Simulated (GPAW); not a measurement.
Runs of GPAW 26.7.0 on KF (Carobbiite). Symmetry: Fm-3m, No. 225, cubic system. Conventional cell: a = 5.344 Å, b = 5.344 Å, c = 5.344 Å, α = 90.00°, β = 90.00°, γ = 90.00°. K (site symmetry m-3m) is surrounded by 6 F at 2.67 Å. F (site symmetry m-3m) is surrounded by 6 K at 2.67 Å. 

```csv
task,level,potentials or basis,spin,cell,convergence,optimizer,fmax,max steps,band path,gap on the mesh (eV),pressure (GPa)
relaxation of cell and atoms,RPBE+D4,"PAW data sets generated in the run's folder for this functional, pw",off,relaxed,density=1e-05 energy=1e-05,BFGS,0.01 eV/Å,60,-,6.16,0.0
single point,PBE,"GPAW PAW data sets (gpaw-data 1.2.1), pw",off,as given,-,-,-,-,-,6.18,0.6
band structure,RPBE+D3,"the program's PAW data sets (release 1.2.1) made for this functional, pw","collinear, ferromagnetic start",as given,-,-,-,-,"GXWKGLUWLK,UX",(a),3.2
single point,PBE,"GPAW PAW data sets (gpaw-data 1.2.1), pw",off,"atoms moved at random, drawn with an rms of 0.05 Å",-,-,-,-,-,6.18,0.6
```

Alike in all rows: k mesh 9 × 9 × 9; cutoff (eV) 800; smearing fermi-dirac 0.05 eV.

**Question.** Estimate the missing entries.

**Answer.** (a) 6.51.

Caveats: an odd mesh through Γ misses points on the zone boundary, where band edges often lie (some runs); the real-space grid changes only in steps as the cell moves (some runs).

Wall-clock times with 2 atoms in the input: PBE single point (2 runs), 18 s to 2.8 min each; RPBE+D3 band structure, 1.9 min; RPBE+D4 cell relaxation, 2.8 min. They ran on one thread of Arm Neoverse V1. Each time covers all that its run computed. The hosts were shared, so the times are rough.
